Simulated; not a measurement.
Ta2O5:

```
CELL_PARAMETERS angstrom
3.67700 0.00000 0.00000
0.00000 3.89700 0.00000
0.00000 0.00000 6.21700
ATOMIC_POSITIONS crystal
Ta 0.00000 0.00000 0.00000
Ta 0.50000 0.00000 0.50000
O 0.00000 0.50000 0.00000
O 0.50000 0.00000 0.00000
O 0.50000 0.50000 0.50000
O 0.00000 0.00000 0.68100
O 0.00000 0.00000 0.31900
```

| Property | Result |
| --- | --- |
| Program | unnamed code |
| Task | relaxation of cell and atoms |
| Functional | BLYP |
| Potentials or basis | built-in PAW |
| Cutoff | 420 eV (not typed: the program's choice for these potentials) |
| k mesh | 7 × 7 × 5 |
| Occupations | fermi-dirac, width 0.05 eV |
| Spin | no spin polarisation |

At the start: volume 12.73 Å³/atom.

Problem. Where does the relaxation end?

Solution. It ends after 9 steps and the volume is 13.69 Å³/atom (+7.6 %); space group Pmmm (No. 47, to 0.05 Å).

The path:
```
step  energy change (eV)  largest force (eV/Å)  volume (Å³)
   1              0.0000                0.8326        89.09
   2             -0.3246                0.6128        95.30
   3             -0.3421                0.1477        95.27
   4             -0.3462                0.0176        95.26
   5             -0.3461                0.0023        95.29
   6             -0.3985                0.0014        95.29
   7             -0.3986                0.0016        95.73
   8             -0.3982                0.0004        95.84
   9             -0.4009                0.0005        95.84
```

Final structure:
```cif
data_structure
_symmetry_space_group_name_H-M 'P 1'
_symmetry_Int_Tables_number 1
_cell_length_a 3.7109
_cell_length_b 3.9078
_cell_length_c 6.6087
_cell_angle_alpha 90.000
_cell_angle_beta 90.000
_cell_angle_gamma 90.000
_cell_volume 95.84
loop_
_atom_site_label
_atom_site_type_symbol
_atom_site_fract_x
_atom_site_fract_y
_atom_site_fract_z
_atom_site_occupancy
Ta1 Ta 0.00000 0.00000 0.00000 1
Ta2 Ta 0.50000 0.00000 0.50000 1
O1 O 0.00000 0.50000 0.00000 1
O2 O 0.50000 0.00000 0.00000 1
O3 O 0.50000 0.50000 0.50000 1
O4 O 0.00000 0.00000 0.68016 1
O5 O 0.00000 0.00000 0.31984 1
```

Caveat: the plane-wave basis is chosen anew once the cell has moved, so the energies of steps on either side of that aren't comparable; the pressure holds a Pulay correction of +0.8 GPa for the finite cutoff; the PAW data sets come from PBE, with cores solved anew for the run's functional, which leaves a small shift of forces and pressure.

Timing: the BLYP cell relaxation behind this (7 atoms in its input) took 25 s of wall time on 4 threads of Arm Neoverse V2, with a peak memory of 0.47 GiB. Command: `dft run input.yaml --threads 4 --pin off --max-ram 11264MiB --backend cpu --events-out ev --progress --plain --runs-dir out`. The host was shared with other jobs. The program was a development build.
